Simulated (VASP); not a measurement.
# TaN (P6_3/mmc) in VASP: further runs

One crystal, TaN, is run at these levels: HSE06; tasks: single point.

Program: VASP 6.6.1. These are calculated values, not measurements. Logs are shortened: lines on timing, memory, paths and dates and some standing lists are left out, and cuts for length are marked.

### 1 The crystal as given

Symmetry: P6_3/mmc, No. 194, hexagonal system. The conventional cell has a = 3.048 Å, b = 3.048 Å, c = 4.918 Å, α = 90.00°, β = 90.00°, γ = 120.00°. Around Ta (site symmetry -3m) lie 6 N at 2.15 Å and 2 Ta at 2.46 Å. N (site symmetry -6m2) is surrounded by 6 Ta at 2.15 Å.

### 2 Single point, HSE06, collinear spin, ferromagnetic start

Contents of POSCAR:

```
TaN
1.0
    3.0480018400      0.0000000000      0.0000000000
   -1.5240009200      2.6396470300      0.0000000000
    0.0000000000      0.0000000000      4.9179997800
Ta N
2 2
Direct
    0.0000000000      0.0000000000      0.0000000000
    0.0000000000      0.0000000000      0.5000000000
    0.3333333333      0.6666666667      0.2500000000
    0.6666666667      0.3333333333      0.7500000000
```

Contents of INCAR.step1:

```
PREC = Accurate ; ENCUT = 450
EDIFF = 1E-5 ; ISMEAR = 0
SIGMA = 0.05 ; LREAL = False
LASPH = True ; NELM = 60
ALGO = Normal ; ISIF = 2
LWAVE = True ; ISPIN = 2
MAGMOM = 0.5 0.5 0 0 ; LORBIT = 11
LMAXMIX = 4 ; GGA = PE
```

Contents of INCAR.step2:

```
PREC = Accurate ; ENCUT = 450
EDIFF = 1E-6 ; ISMEAR = 0
SIGMA = 0.05 ; LREAL = False
LASPH = True ; NELM = 60
ALGO = Normal ; ISIF = 2
LWAVE = False ; LCHARG = True
ISPIN = 2 ; MAGMOM = 0.5 0.5 0 0
LORBIT = 11 ; LMAXMIX = 4
GGA = PE ; LHFCALC = True
HFSCREEN = 0.2 ; PRECFOCK = Fast
LELF = True ; LVHAR = True
ISTART = 1
```

Contents of KPOINTS:

```
regular mesh
0
Gamma
  5 5 3
```

Potentials or basis: VASP PAW PBE potentials, release 64 (Ta_pv, N).

On the command line:

```bash
$ cat potpaw_PBE.64/Ta_pv/POTCAR potpaw_PBE.64/N/POTCAR > POTCAR
$ cp INCAR.step1 INCAR
$ mpirun -np 1 vasp_std > vasp.out
$ cp INCAR.step2 INCAR
$ mpirun -np 1 vasp_std > vasp.out
```

OUTCAR:

```text
PREC = Accurate
   ENCUT = 450
   EDIFF = 1E-6
   ISMEAR = 0
   LREAL = False
   LASPH = True
   NELM = 60
   ISIF = 2
   ISPIN = 2
   LORBIT = 11
   GGA = PE
   LHFCALC = True
   HFSCREEN = 0.2
   PRECFOCK = Fast
   ISTART = 1

 ion  position               nearest neighbor table
   1  0.000  0.000  0.000-   3 2.15   4 2.15   4 2.15   3 2.15   4 2.15   3 2.15   2 2.46   2 2.46

   2  0.000  0.000  0.500-   3 2.15   4 2.15   4 2.15   3 2.15   4 2.15   3 2.15   1 2.46   1 2.46

   3  0.333  0.667  0.250-   1 2.15   2 2.15   1 2.15   2 2.15   1 2.15   2 2.15
   4  0.667  0.333  0.750-   1 2.15   2 2.15   1 2.15   2 2.15   1 2.15   2 2.15

  LATTYP: Found a hexagonal cell.
 ALAT       =     3.0480018400
 C/A-ratio  =     1.6135160142

  Lattice vectors:

 A1 = (   3.0480018400,   0.0000000000,   0.0000000000)
 A2 = (  -1.5240009200,   2.6396470300,   0.0000000000)
 A3 = (   0.0000000000,   0.0000000000,   4.9179997800)

Analysis of symmetry for initial positions (statically):
=====================================================================
 Subroutine PRICEL returns:
 Original cell was already a primitive cell.

 Routine SETGRP: Setting up the symmetry group for a
 hexagonal supercell.

 Subroutine GETGRP returns: Found 24 space group operations
 (whereof 12 operations were pure point group operations)
 out of a pool of 24 trial point group operations.

The static configuration has the point symmetry D_3d.
 The point group associated with its full space group is D_6h.

Analysis of symmetry for dynamics (positions and initial velocities):
=====================================================================
 Subroutine PRICEL returns:
 Original cell was already a primitive cell.

 Routine SETGRP: Setting up the symmetry group for a
 hexagonal supercell.

 Subroutine GETGRP returns: Found 24 space group operations
 (whereof 12 operations were pure point group operations)
 out of a pool of 24 trial point group operations.

The dynamic configuration has the point symmetry D_3d.
 The point group associated with its full space group is D_6h.

Analysis of structural, dynamic, and magnetic symmetry:
=====================================================================
[... 130 lines left out ...]
   NKREDY  =     1    reduce k-point grid by
   NKREDZ  =     1    reduce k-point grid by
   AEXX    =    0.2500 exact exchange contribution
   HFSCREEN=    0.2000 screening length (either q_TF or 0.3 A-1)
   HFSCREENC=   0.2000 screening length for correlation (either q_TF or 0.3 A-1)
   ENCUTFOCK=  -1.0 apply spherical cutoff to Coloumb kernel
   IVDW    =     0    specifies the selected vdW correction
   LEPSILON=     F    determine dielectric tensor
   LRPA    =     F    only Hartree local field effects (RPA)
 spin polarized calculation
 Gauss-broadening in eV      SIGMA  =   0.05
  energy-cutoff  :      450.00
  volume of cell :       39.57
 maximum number of plane-waves:       870
 NGX is ok and might be reduce to    24
  NGX = 12; NGY = 12; NGZ = 20

 number of electron      32.0000006 magnetization       0.6665266

 Free energy of the ion-electron system (eV)
  ---------------------------------------------------
  ext. energy  EPLUGINS =         0.00000000
  ---------------------------------------------------
  free energy    TOTEN  =       -49.10536004 eV

  energy without entropy =      -49.10430271  energy(sigma->0) =      -49.10483138

 E-fermi :   9.9293     XC(G=0): -11.1800

 val. band max:        9.7725268591   @ k =   0.2000  -0.0000   0.3333
 cond. band min:       9.9448434050   @ k =   0.2000   0.2000   0.0000
 fundamental gap:      0.1723165458
 Fermi energy:         9.9292541973

 spin component 1

 k-point     1 :       0.0000    0.0000    0.0000
  band No.  band energies     occupation
      1     -30.2272      1.00000
      2     -28.1950      1.00000
      3     -28.1950      1.00000
      4     -27.7724      1.00000
      5     -27.7724      1.00000
      6     -26.9042      1.00000
[... 229 lines left out ...]
     20      13.9120      0.00000
     21      15.3847      0.00000
 Fermi energy:         9.9292541973

 spin component 2

 k-point     1 :       0.0000    0.0000    0.0000
  band No.  band energies     occupation
      1     -30.0477      1.00000
      2     -27.9548      1.00000
      3     -27.9548      1.00000
      4     -27.5433      1.00000
      5     -27.5433      1.00000
      6     -26.7234      1.00000
[... 229 lines left out ...]
     20      14.1251      0.00000
     21      15.5468      0.00000

------------------------ aborting loop because EDIFF is reached ----------------------------------------

  FORCE on cell =-STRESS in cart. coord.  units (eV):
  Direction    XX          YY          ZZ          XY          YZ          ZX
  --------------------------------------------------------------------------------------
  -------------------------------------------------------------------------------------
  Total        5.2843190      5.2843190     27.0765125      0.0000000     -0.0000000      0.0000000
  in kB      213.9685888    213.9685898   1096.3613588      0.0000000     -0.0000000      0.0000000
  external PRESSURE =     508.0995125 kB  Pullay stress =       0.0000000 kB

 VOLUME and BASIS-vectors are now :
 -----------------------------------------------------------------------------
  energy-cutoff  :      450.00
  volume of cell :       39.57
      direct lattice vectors                 reciprocal lattice vectors
     3.048001840  0.000000000  0.000000000     0.328083791  0.189419265  0.000000000
    -1.524000920  2.639647030  0.000000000     0.000000000  0.378838530  0.000000000
     0.000000000  0.000000000  4.917999780     0.000000000  0.000000000  0.203334698

 POSITION                                       TOTAL-FORCE (eV/Angst)
 -----------------------------------------------------------------------------------
      0.00000      0.00000      0.00000        -0.000000      0.000000      0.000000
      0.00000      0.00000      2.45900        -0.000000      0.000000      0.000000
     -0.00000      1.75976      1.22950         0.000000      0.000000     -0.000000
      1.52400      0.87988      3.68850         0.000000     -0.000000      0.000000
 -----------------------------------------------------------------------------------
    total drift:                               -0.000007      0.000016      0.000007

  FREE ENERGIE OF THE ION-ELECTRON SYSTEM (eV)
  ---------------------------------------------------
  free  energy   TOTEN  =       -49.1053600432 eV

  energy  without entropy=      -49.1043027114  energy(sigma->0) =      -49.10483138

 total charge

# of ion       s       p       d       tot
------------------------------------------
    1        0.329   6.308   2.679   9.316
    2        0.329   6.308   2.679   9.316
    3        1.246   2.580   0.000   3.826
    4        1.246   2.580   0.000   3.826
--------------------------------------------------
tot          3.150  17.776   5.358  26.284

 magnetization (x)

# of ion       s       p       d       tot
------------------------------------------
    1        0.005   0.005   0.236   0.246
    2        0.005   0.005   0.236   0.246
    3       -0.001   0.003   0.000   0.002
    4       -0.001   0.003   0.000   0.002
--------------------------------------------------
tot          0.007   0.017   0.471   0.495
```

OUTCAR.step1:

```text
PREC = Accurate
   ENCUT = 450
   EDIFF = 1E-5
   ISMEAR = 0
   LREAL = False
   LASPH = True
[... 735 lines left out ...]
------------------------------------------
    1        0.332   6.295   2.725   9.353
    2        0.332   6.295   2.725   9.353
    3        1.246   2.571   0.000   3.817
    4        1.246   2.571   0.000   3.817
--------------------------------------------------
tot          3.157  17.732   5.451  26.340

 magnetization (x)

# of ion       s       p       d       tot
------------------------------------------
    1        0.004   0.004   0.210   0.218
    2        0.004   0.004   0.210   0.218
    3       -0.001   0.014   0.000   0.013
    4       -0.001   0.014   0.000   0.013
--------------------------------------------------
tot          0.007   0.035   0.420   0.461
```

Run time: 16 min. Hardware: 1 thread of AMD EPYC 7R13 (Zen 3), shared host; peak memory 0.25 GiB.

Results:

- Free energy: -49.1054 eV
- Band gap on the k mesh: none (metal or under the smearing width)
- Net moment: 0.67 μB per cell
- Site moments: Ta +0.25; N +0.00 μB
- Valence electrons inside the program's atomic spheres: Ta 9.32; N 3.83

Caveat: the k mesh is coarse (spacing up to 0.48 Å⁻¹), so the values aren't converged, least of all with exact exchange; the cutoff is under 1.25 times the usual one of these potentials, so pressure, stress and relaxed cells hold a basis-set (Pulay) error; the pressure on the cell as given is tens of GPa; the PAW data sets were made with another functional, which shifts forces and pressure a little.

### 3 Single point, HSE06, collinear spin, antiferromagnetic start

POSCAR is that of step 2.

Contents of INCAR.step1:

```
SYSTEM = TaN
ALGO     = Normal         ! electronic algorithm
EDIFF    = 1E-5           ! SCF threshold, eV
ENCUT    = 450            ! plane-wave cutoff, eV
GGA      = PE             ! functional
ISIF     = 2              ! what is computed and relaxed
ISMEAR   = 0              ! smearing method
ISPIN    = 2              ! spin polarisation
LASPH    = .TRUE.         ! aspherical terms in the spheres
LCHARG   = .FALSE.        ! write CHGCAR
LMAXMIX  = 4              ! l up to which the mixer works
LORBIT   = 11             ! projections on sites
LREAL    = .FALSE.        ! projectors in reciprocal space
LWAVE    = .TRUE.         ! write WAVECAR
MAGMOM   = 0.5 -0.5 0 0   ! initial moments
NELM     = 100            ! most SCF steps
PREC     = Accurate       ! precision mode
SIGMA    = 0.05           ! smearing width, eV
```

Contents of INCAR.step2:

```
SYSTEM = TaN
ALGO     = Normal         ! electronic algorithm
EDIFF    = 1E-6           ! SCF threshold, eV
ENCUT    = 450            ! plane-wave cutoff, eV
GGA      = PE             ! functional
HFSCREEN = 0.2            ! screening, 1/A
ISIF     = 2              ! what is computed and relaxed
ISMEAR   = 0              ! smearing method
ISPIN    = 2              ! spin polarisation
ISTART   = 1            
LASPH    = .TRUE.         ! aspherical terms in the spheres
LCHARG   = .FALSE.        ! write CHGCAR
LHFCALC  = .TRUE.         ! exact exchange
LMAXMIX  = 4              ! l up to which the mixer works
LORBIT   = 11             ! projections on sites
LREAL    = .FALSE.        ! projectors in reciprocal space
LWAVE    = .FALSE.        ! write WAVECAR
MAGMOM   = 0.5 -0.5 0 0   ! initial moments
NELM     = 100            ! most SCF steps
PREC     = Accurate       ! precision mode
PRECFOCK = Fast         
SIGMA    = 0.05           ! smearing width, eV
```

Contents of KPOINTS:

```
k-points
0
G
  5 5 3
  0 0 0
```

Potentials or basis: VASP PAW PBE potentials, release 64 (Ta_pv, N).

On the command line:

```bash
$ cat potpaw_PBE.64/Ta_pv/POTCAR potpaw_PBE.64/N/POTCAR > POTCAR
$ cp INCAR.step1 INCAR
$ mpirun -np 1 vasp_std > vasp.out
$ cp INCAR.step2 INCAR
$ mpirun -np 1 vasp_std > vasp.out
```

Wall time 13 min (1 thread of Intel Xeon Platinum 8488C (Sapphire Rapids), shared host); peak memory 0.27 GiB.

It converged, with:

```
Free energy                                           : -49.0575 eV
Band gap on the k mesh                                : none (metal or under the smearing width)
Net moment                                            : 0.00 μB per cell
Valence electrons inside the program's atomic spheres : Ta 9.31; N 3.82
```

Levels at points of the mesh, in eV from the Fermi level:
Spin up:
```tsv
k point	band 12	band 13	band 14	band 15	band 16	band 17	band 18	band 19	band 20
(0.00, 0.00, 0.00)	-6.11	-4.34	-4.34	-4.32	-1.93	-1.93	-0.37	-0.37	3.57
```
Spin down:
```csv
k point,band 14,band 15,band 16,band 17,band 18,band 19
"(0.00, 0.00, 0.00)",-4.34,-4.32,-1.93,-1.93,-0.37,-0.37
```

Caveat: the k mesh is coarse (spacing up to 0.48 Å⁻¹), so the values aren't converged, least of all with exact exchange; the cutoff is under 1.25 times the usual one of these potentials, so pressure, stress and relaxed cells hold a basis-set (Pulay) error; the pressure on the cell as given is tens of GPa; the PAW data sets were made with another functional, which shifts forces and pressure a little. The run has no spin-orbit coupling, so splittings on Ta are missing.
